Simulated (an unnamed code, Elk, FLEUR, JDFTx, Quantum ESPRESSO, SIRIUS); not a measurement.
One calculation of HgTe, 7 ways

```xyz
2
Lattice="0.0000 3.2145 3.2145 3.2145 0.0000 3.2145 3.2145 3.2145 0.0000" Properties=species:S:1:pos:R:3 pbc="T T T"
Hg    0.0000    0.0000    0.0000
Te    4.8217    4.8217    4.8217
```

Alike in all runs: task equation of state; functional LDA; k mesh 7 × 7 × 7; occupations fermi-dirac, width 0.05 eV; no spin polarisation; no spin-orbit coupling. LDA stands for any of its common fits.

| program and potentials | plane-wave cutoff (eV) | notes | equilibrium volume (Å³/atom) | bulk modulus (GPa) |
| --- | --- | --- | --- | --- |
| unnamed code, all-electron LAPW, scalar-relativistic | - | - | 33.33 | 47.4 |
| Elk, all-electron APW+lo, large basis | - | - | 33.36 | 47.3 |
| FLEUR, all-electron, FLAPW | - | - | 33.33 | 47.8 |
| Quantum ESPRESSO, PseudoDojo 0.4.1 SR LDA standard | 1088 | - | 33.36 | 47.5 |
| JDFTx, PseudoDojo-SR-LDA-0.4.1-standard | 1088 | - | 33.36 | 47.5 |
| SIRIUS, all-electron FP-LAPW, apw+lo standard | - | - | 33.31 | 48.0 |
| Quantum ESPRESSO, GBRV 1.5 LDA | 612 | - | 33.66 | 47.8 |

The equilibrium volume spans 33.31 (SIRIUS, all-electron FP-LAPW, apw+lo standard) to 33.66 Å³/atom (Quantum ESPRESSO, GBRV 1.5 LDA), with all-electron results at 33.31 to 33.36. The bulk modulus spans 47.3 (Elk, all-electron APW+lo, large basis) to 48.0 GPa (SIRIUS, all-electron FP-LAPW, apw+lo standard), with all-electron results at 47.3 to 48.0.

Differences between rows come from potentials, basis sets and numerical settings, since the functional is the same but for its coding. Runs on potential files found faulty are left out.

Wall-clock times with 2 atoms in the input: LDA equation of state in the unnamed code, 2.2 min on one thread. Each time covers all that its run computed. The hosts were shared with other jobs. The unnamed code was a development build. The version of Quantum ESPRESSO was 7.5.
